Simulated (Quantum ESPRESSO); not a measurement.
# Er (Fm-3m) in Quantum ESPRESSO: equation of state, part 2 of 2

Quantum ESPRESSO 7.5.

## (5) Single point, PBE, collinear spin, ferromagnetic start, 30.50 Å³/atom

Contents of pw.in:

```
&CONTROL
  calculation = 'scf'
  prefix = 'pwscf'
  outdir = './tmp'
  pseudo_dir = './pseudo'
  tprnfor = .true.
  tstress = .true.
  disk_io = 'nowf'
/
&SYSTEM
  ibrav = 0
  nat = 1
  ntyp = 1
  ecutwfc = 55
  ecutrho = 440
  nbnd = 21
  occupations = 'smearing'
  smearing = 'fd'
  degauss = 0.00367493
  nspin = 2
  starting_magnetization(1) = 0.1364
/
&ELECTRONS
  conv_thr = 2d-10
  electron_maxstep = 120
  mixing_beta = 0.3
/
ATOMIC_SPECIES
Er   167.2590 Er.paw.z_22.atompaw.wentzcovitch.v1.2.upf
CELL_PARAMETERS angstrom
   0.0000000000    2.4798434248    2.4798434248
   2.4798434248    0.0000000000    2.4798434248
   2.4798434248    2.4798434248    0.0000000000
ATOMIC_POSITIONS crystal
Er     0.0000000000    0.0000000000    0.0000000000
K_POINTS automatic
9 9 9 0 0 0
```

Potentials or basis: SSSP 1.3 efficiency PBE.

The run is started by

```bash
OMP_NUM_THREADS=1 pw.x -in pw.in > pw.out
```

pw.out:

```text
This program is part of the open-source Quantum ESPRESSO suite
     for quantum simulation of materials; please cite
         "P. Giannozzi et al., J. Phys.:Condens. Matter 21 395502 (2009);
         "P. Giannozzi et al., J. Phys.:Condens. Matter 29 465901 (2017);
         "P. Giannozzi et al., J. Chem. Phys. 152 154105 (2020);
     in publications or presentations arising from this work. More details at

     file Er.paw.z_22.atompaw.wentzcovitch.v1.2.upf: wavefunction(s)  6S 0P 5D 0D 4F 0F renormalized
     Message from routine setup:
     using ibrav=0 with symmetry is DISCOURAGED, use correct ibrav instead

     G-vector sticks info
     --------------------
     sticks:   dense  smooth     PW     G-vecs:    dense   smooth      PW
     Sum        1345     673    211                32143    11311    1989

     Using Slab Decomposition

     bravais-lattice index     =            0
     lattice parameter (alat)  =       6.6273  a.u.
     unit-cell volume          =     205.8256 (a.u.)^3
     number of atoms/cell      =            1
     number of atomic types    =            1
     number of electrons       =        22.00
     number of Kohn-Sham states=           21
     kinetic-energy cutoff     =      55.0000  Ry
     charge density cutoff     =     440.0000  Ry
     scf convergence threshold =      2.0E-10
     mixing beta               =       0.3000
     number of iterations used =            8  plain     mixing
     Exchange-correlation= SLA PW PBX PBC
                           (   1   4   3   4   0   0   0)

[... 543 lines left out ...]
    11.3131  11.3170  11.4649  12.8652  13.9062  14.1721  16.8943  20.2647
    21.1150  22.7496  22.8437  25.9394  30.2602

 ------ SPIN DOWN ----------

          k = 0.0000 0.0000 0.0000 (  1411 PWs)   bands (ev):

   -35.1415  -9.1900  -9.1900  -9.1900   8.0137  12.9702  13.1368  13.1368
    13.1368  13.3305  13.3305  13.3305  16.0142  16.0142  16.0142  18.5761
    18.5761  23.5194  26.9336  26.9336  26.9336

          k = 0.0786 0.0786-0.0786 (  1423 PWs)   bands (ev):
[... 175 lines left out ...]
   -35.0770  -9.7333  -9.5819  -9.3768  12.7730  12.9221  13.1256  13.1429
    13.1695  13.2090  13.2685  13.4218  13.5768  14.5644  17.2322  19.6666
    20.7873  22.6202  25.0976  26.4843  28.3576

          k = 0.0000-0.3143 0.4714 (  1423 PWs)   bands (ev):

   -35.0828  -9.7203  -9.5395  -9.3365  12.2814  12.9662  13.0570  13.1615
    13.1789  13.2102  13.2587  13.3042  14.1597  14.2521  17.2806  18.9288
    20.9375  23.2530  25.1998  26.6915  29.2339

          k =-0.0786-0.5500 0.7071 (  1418 PWs)   bands (ev):
[... 13 lines left out ...]
   -35.0740  -9.6992  -9.6088  -9.4343  12.6874  13.0562  13.1014  13.1385
    13.1804  13.1868  13.2531  13.4025  13.9856  14.2741  17.0636  20.4972
    21.3094  22.9657  23.0048  26.1987  30.2709

     the Fermi energy is    13.2444 ev

!    total energy              =    -885.87550006 Ry
     total all-electron energy =      -885.875500 Ry
     estimated scf accuracy    <          3.7E-12 Ry
     smearing contrib. (-TS)   =      -0.01166460 Ry
     internal energy E=F+TS    =    -885.86383546 Ry

     The total energy is F=E-TS. E is the sum of the following terms:
     one-electron contribution =    -255.29454797 Ry
     hartree contribution      =     127.15077974 Ry
     xc contribution           =     -33.08202356 Ry
     ewald contribution        =    -236.76555105 Ry
     one-center paw contrib.   =    -487.87249262 Ry

     total magnetization       =     2.28 Bohr mag/cell
     absolute magnetization    =     2.51 Bohr mag/cell

     convergence has been achieved in  24 iterations

     Forces acting on atoms (cartesian axes, Ry/au):

     atom    1 type  1   force =     0.00000000    0.00000000    0.00000000

     Total force =     0.000000     Total SCF correction =     0.000000

     Computing stress (Cartesian axis) and pressure

          total   stress  (Ry/bohr**3)                   (kbar)     P=       15.81
   0.00010749   0.00000000   0.00000000           15.81        0.00        0.00
   0.00000000   0.00010749   0.00000000            0.00       15.81        0.00
   0.00000000   0.00000000   0.00010749            0.00        0.00       15.81

=------------------------------------------------------------------------------=
   JOB DONE.
=------------------------------------------------------------------------------=
```

It took 91 s on 1 thread of Intel Xeon Platinum 8488C (Sapphire Rapids), shared host; peak memory 0.37 GiB.

What came out:

```
Free energy                                           : -12052.9502 eV
Pressure                                              : 1.6 GPa
Band gap on the k mesh                                : none (metal or under the smearing width)
Net moment                                            : 2.28 μB per cell
Absolute moment                                       : 2.51 μB per cell
Site moments                                          : Er +2.35 μB
Valence electrons inside the program's atomic spheres : Er 20.67
```

Caveat: the magnetic or orbital state may not be the lowest; spin-orbit coupling is left out, which moves the levels of the heavy elements.

## (6) Single point, PBE, collinear spin, ferromagnetic start, 31.11 Å³/atom

pw.in, as its differences from that of step 5:

```diff
@@ -30,5 +30,5 @@
 CELL_PARAMETERS angstrom
-   0.0000000000    2.4798434248    2.4798434248
-   2.4798434248    0.0000000000    2.4798434248
-   2.4798434248    2.4798434248    0.0000000000
+   0.0000000000    2.4962667076    2.4962667076
+   2.4962667076    0.0000000000    2.4962667076
+   2.4962667076    2.4962667076    0.0000000000
 ATOMIC_POSITIONS crystal
```

Potentials or basis: SSSP 1.3 efficiency PBE.

The run is started by

```bash
OMP_NUM_THREADS=1 pw.x -in pw.in > pw.out
```

It took 82 s on 1 thread of Intel Xeon Platinum 8488C (Sapphire Rapids), shared host; peak memory 0.38 GiB.

It converged, with:

- Free energy: -12052.9557 eV
- Pressure: 1.2 GPa
- Band gap on the k mesh: none (metal or under the smearing width)
- Net moment: 2.25 μB per cell
- Absolute moment: 2.52 μB per cell
- Site moments: Er +2.34 μB
- Valence electrons inside the program's atomic spheres: Er 20.68

Caveat: the magnetic or orbital state may not be the lowest; spin-orbit coupling is left out, which moves the levels of the heavy elements.

## (7) Single point, PBE, collinear spin, ferromagnetic start, 31.72 Å³/atom

pw.in, as its differences from that of step 6:

```diff
@@ -30,5 +30,5 @@
 CELL_PARAMETERS angstrom
-   0.0000000000    2.4962667076    2.4962667076
-   2.4962667076    0.0000000000    2.4962667076
-   2.4962667076    2.4962667076    0.0000000000
+   0.0000000000    2.5124766858    2.5124766858
+   2.5124766858    0.0000000000    2.5124766858
+   2.5124766858    2.5124766858    0.0000000000
 ATOMIC_POSITIONS crystal
```

The run is started by

```bash
OMP_NUM_THREADS=1 pw.x -in pw.in > pw.out
```

It took 93 s on 1 thread of Intel Xeon Platinum 8488C (Sapphire Rapids), shared host; peak memory 0.39 GiB.

It converged, with:

```
Free energy                                           : -12052.9593 eV
Pressure                                              : 0.7 GPa
Band gap on the k mesh                                : none (metal or under the smearing width)
Net moment                                            : 2.23 μB per cell
Absolute moment                                       : 2.52 μB per cell
Site moments                                          : Er +2.32 μB
Valence electrons inside the program's atomic spheres : Er 20.69
```

Caveat: the magnetic or orbital state may not be the lowest; spin-orbit coupling is left out, which moves the levels of the heavy elements.

## (8) Equation of state, PBE, collinear spin, ferromagnetic start

Potentials or basis: SSSP 1.3 efficiency PBE.

No new run: the results of the series are fitted here.

Results:

```
Equilibrium volume : 32.73 Å³/atom (rough: see the caveat)
Bulk modulus       : 21 GPa (rough)
```

Energy against volume, from the lowest point:
```tsv
volume (Å³/atom)	energy (meV/atom)
28.670	38.89
29.280	26.50
29.890	16.63
30.500	9.07
31.110	3.57
31.720	0.00
```

Caveat: the magnetic or orbital state may not be the lowest; the minimum lies near or beyond the end of the volumes run; spin-orbit coupling is left out, which moves the levels of the heavy elements. The state reached can hang on the start; a lower one may exist.
